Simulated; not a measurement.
Cs2NaYCl6, settings compared

Run with:

```bash
dft run input.yaml --threads 1 --pin off --max-ram 2560MiB --backend cpu --events-out ev --progress --plain --runs-dir out
```

The input file (plane waves):

```yaml
crystal:
  lattice:
    - [0.0, 5.424588, 5.424588]
    - [5.424588, 0.0, 5.424588]
    - [5.424588, 5.424588, 0.0]
  atoms:
    - { symbol: Cs, position: [0.25, 0.25, 0.25] }
    - { symbol: Cs, position: [0.75, 0.75, 0.75] }
    - { symbol: "Y", position: [0.0, 0.0, 0.0] }
    - { symbol: Cl, position: [0.7561, 0.2439, 0.2439] }
    - { symbol: Cl, position: [0.2439, 0.7561, 0.2439] }
    - { symbol: Cl, position: [0.2439, 0.7561, 0.7561] }
    - { symbol: Cl, position: [0.7561, 0.2439, 0.7561] }
    - { symbol: Cl, position: [0.2439, 0.2439, 0.7561] }
    - { symbol: Cl, position: [0.7561, 0.7561, 0.2439] }
    - { symbol: Na, position: [0.5, 0.5, 0.5] }
  symmetry: { tolerance: 0.0003 }
kpoints:
  mp_grid: { grid: [3, 3, 3], shift: [0, 0, 0] }
magnetization:
  spin_polarized: false
scf:
  occupations: { method: fermi_dirac }
hamiltonian:
  pseudopotentials: { kind: paw }
  xc: r2scan
basis:
  ecutwfc: 500
output:
  forces: true
  stress: true
  eigenvalues: true
  write_density: true
  write_potential: true
  elf: true
  volumetric_format: npy
```

Origin of the cell: a database entry, scaled a little.

The smearing width isn't typed, so it takes its default of 0.1 eV.

Output of this run (shortened):

```
SCF iter   1: F=—  HF=-23246.000338 eV  Δρ=4.57e-3  dr2=6.13e-2  dr2_τ=2.10e-2
SCF iter   2: F=—  HF=-23246.063557 eV  Δρ=2.21e-3  dr2=1.27e-2  dr2_τ=6.61e-4  defer=24
SCF iter   3: F=—  HF=-23246.060778 eV  Δρ=3.98e-4  dr2=2.90e-4  dr2_τ=5.47e-5  defer=24
SCF iter   4: F=—  HF=-23246.060883 eV  Δρ=9.14e-5  dr2=2.03e-5  dr2_τ=2.88e-6  defer=24
SCF iter   5: F=—  HF=-23246.061157 eV  Δρ=1.61e-5  dr2=1.16e-6  dr2_τ=8.30e-8  defer=24
SCF iter   6: F=—  HF=-23246.061158 eV  Δρ=5.84e-6  dr2=1.63e-7  dr2_τ=3.22e-8
SCF iter   7: F=-23246.061158 eV  HF=-23246.061158 eV  Δρ=1.22e-6  dr2=8.77e-9  dr2_τ=7.62e-10
SCF 1 converged in 7 iterations: F = -23246.061158 eV  dr2 = 8.77e-9
SCF converged after 7 iterations
Free energy (F): -23246.061158 eV
Harris-Foulkes:  -23246.061158 eV  (|F-HF|=5.17e-10)
Internal energy: -23246.061158 eV  (E = F + TS)
E sigma→0 (E₀):  -23246.061158 eV
Fermi energy:    4.224786 eV
--- Per-component energies (eV) ---
  E_band       = -672.370925
  E_kinetic    = 1675.404181
  E_local      = -4405.304854  (includes V_loc(G=0)·N_el)
  E_nonlocal   = 392.901573
  E_hartree    = 1535.492325
  E_xc         = -1158.332263
  E_vxc        = -1366.728757  (∫ρ·V_xc dr)
  E_paw        = -17294.918066  (= ΣΔE_a)
  E_vpaw       = -113.501601  (= ΣTr[D̂ρ^β])
  E_aug_tail   = 0.000210  (compensation charges beyond the density's cutoff)
  E_vtau       = 73.869728  (kinetic-family band-sum trace: ∫τ·v_τ [+ j·A + Jᵃ·Aᵃ] dr)
  E_ewald      = -3990.405361
  E_core_change = -0.898903  (= ΣΔE_core)
  E_smearing   = -0.000000  (= −TS)
  Σ components = -23246.061158   (vs F -23246.061158, Δ=0.00e0)
--- Forces (eV/Å), atoms counted from 1 ---
  atom   1  Cs     0.000000    -0.000000    -0.000000
  atom   2  Cs     0.000000     0.000000     0.000000
[… 3 lines left out …]
  atom   6  Cl     0.074634    -0.000000     0.000000
  atom   7  Cl    -0.000000     0.074634     0.000000
  atom   8  Cl     0.000000    -0.000000    -0.074634
  atom   9  Cl    -0.000000     0.000000     0.074634
  atom  10  Na     0.000000    -0.000000    -0.000000
  max |Σ_I F_I| component: 5.55e-17 eV/Å
--- Stress (GPa, compression-positive) ---
       -0.670296       0.000000       0.000000
        0.000000      -0.670296       0.000000
        0.000000      -0.000000      -0.670296
  P = ⅓ Tr σ = -0.6703 GPa (-6.703 kbar)
```

The same input was run again with these changes:

1. `scf.mixing.algorithm` default → broyden; `scf.mixing.beta` default → 0.3
2. `scf.convergence.dr2_threshold` default → 1.0e-11; `magnetization` { spin_polarized: false } → { spin_polarized: true } (starts: ferro); `total_charge` default → 1; typed moments: Cs1 3, Cs2 2, Y3 1, Cl4 2, Cl5 1, Cl6 1, Cl7 3, Cl8 3, Cl9 1, Na10 2
3. `kpoints.mp_grid.grid` [3, 3, 3] → [2, 2, 2]; `magnetization` { spin_polarized: false } → { spin_polarized: true } (starts: small); typed moments: Cs1 0.2, Cs2 0.2, Y3 0.2, Cl4 0.2, Cl5 0.2, Cl6 0.2, Cl7 0.2, Cl8 0.2, Cl9 0.2, Na10 0.2
4. `hamiltonian.pseudopotentials` misspelt as pseudopotential; `scf.max_iter` default → 80

```tsv
run	end	SCF iterations	P (GPa)	max force component (eV/Å)	moment (μB)	ΔE(σ→0) (meV/atom)
base	converged	7	-0.67	0.075	–	0
1	converged	9	-0.67	0.075	–	0.00
2	converged	38	–	0.057	0.00	–
3	converged	13	-0.63	0.077	0.00	1.88
4	input refused	0	–	–	–	–
```

Energies are compared only where functional, datasets, charge and starting cell are the same.

Run 2: a starting moment was lost; charged cell with a uniform background, whose pressure depends on convention; no moments, though an odd count or open d shells may carry them; the k mesh is coarse if the cell is a metal; typed moments were cut to what the open shells hold.
Run 3: a starting moment was lost.

The base run ran for 13 s on 1 thread of Intel(R) Xeon(R) Platinum 8488C (Sapphire Rapids), on a shared host, peak memory 1.6 GiB, from the program's own first density.
